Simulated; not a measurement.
## Zr2S4N: the effect of functional

The system is Zr2S4N, a slab with vacuum.

```
S Zr N
1.0
     7.26000    0.00000    0.00000
    -3.63000    6.28734    0.00000
     0.00000    0.00000   21.06414
S Zr N
8 4 2
Direct
  0.33333 0.16667 0.37979
  0.33333 0.66667 0.37979
  0.83333 0.16667 0.37979
  0.83333 0.66667 0.37979
  0.16667 0.33333 0.51821
  0.16667 0.83333 0.51821
  0.66667 0.33333 0.51821
  0.66667 0.83333 0.51821
  0.00000 0.00000 0.44900
  0.00000 0.50000 0.44900
  0.50000 0.00000 0.44900
  0.50000 0.50000 0.44900
  0.91667 0.83333 0.59037
  0.91002 0.68000 0.59742
```

The cell isn't the ideal one: N2 (tilted) over a bridge site of the (0 0 1) slab of ZrS2, cut from the database cell, not relaxed.

Alike in all runs:

| Item | Value |
| --- | --- |
| Program | unnamed code |
| Task | band structure |
| Potentials or basis | built-in PAW |
| k mesh | 4 × 4 × 1 |
| Occupations | fermi-dirac, width 0.05 eV |
| Spin | no spin polarisation |

```tsv
functional	cutoff	gap on the mesh (eV)	largest force (eV/Å)	work function (eV)
LDA	420 eV (not typed: the program's choice for these potentials)	0.83	3.50	5.94
PBE	420 eV (not typed: the program's choice for these potentials)	?	?	?
PBEsol	420 eV (not typed: the program's choice for these potentials)	0.88	3.48	5.73
RPBE	420 eV (not typed: the program's choice for these potentials)	1.00	3.54	5.59
revPBE	420 eV (not typed: the program's choice for these potentials)	0.98	3.54	5.59
BLYP	420 eV (not typed: the program's choice for these potentials)	0.99	3.61	5.46
r2SCAN	500 eV (not typed: the program's choice for these potentials)	1.26	3.89	5.82
```

Q: What does the run with functional PBE give?

A: gap on the mesh 0.95 eV; largest force 3.52 eV/Å; work function 5.69 eV.

Caveats: the PAW data sets come from PBE, with cores solved anew for the run's functional, which leaves a small shift of forces and pressure (some runs).

Wall time of the runs with 14 atoms in the input: BLYP band structure, 67 s; RPBE band structure, 69 s; PBEsol band structure, 69 s; PBE band structure, 73 s; r2SCAN band structure, 2 min; LDA band structure, 2.4 min; revPBE band structure, 2.5 min. They ran on 4 threads of Arm Neoverse V2. Launch command: `dft run input.yaml --threads 4 --pin off --max-ram 11264MiB --backend cpu --events-out ev --progress --plain --runs-dir out`. This isn't a like-for-like benchmark. The hosts were shared with other jobs. The program was a development build.
